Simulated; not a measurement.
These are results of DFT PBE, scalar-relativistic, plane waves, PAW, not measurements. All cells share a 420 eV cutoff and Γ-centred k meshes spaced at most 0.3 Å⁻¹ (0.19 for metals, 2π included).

All energies are static (0 K, no zero-point motion). Larger cells and other orderings weren't all tried, so the list isn't exhaustive. The k mesh leaves about 4 meV/atom of noise in metals. No run is spin-polarised.

5 distinct structures were compared, and only named types are asked about.

(1) Which is lower for Cd₃P₂, the anti-A-type sesquioxide or the anti-tetradymite structure, and by how much?

(2) Which is lower for Cd₃P₂, the anti-A-type sesquioxide or the anti-corundum structure, and by how much?

(3) Which is lower for Cd₃P₂, the anti-corundum or the anti-tetradymite structure, and by how much?

Answers

(1) The anti-A-type sesquioxide structure, by 125 meV/atom. It takes 22.0 Å³/atom against 22.4.

(2) The anti-corundum structure, by 15 meV/atom. It takes 23.7 Å³/atom against 22.0.

(3) The anti-corundum structure, by 140 meV/atom. It takes 23.7 Å³/atom against 22.4.

Time and hardware: 8 of the runs behind this (PBE cell relaxation; inputs of 2 to 40 atoms) took 12 s to 27 min of wall time each (median 2.4 min), on 1 to 4 threads of various AMD EPYC and Arm Neoverse processors (where recorded). Some hosts were shared, so the times are rough. The program was a development build.
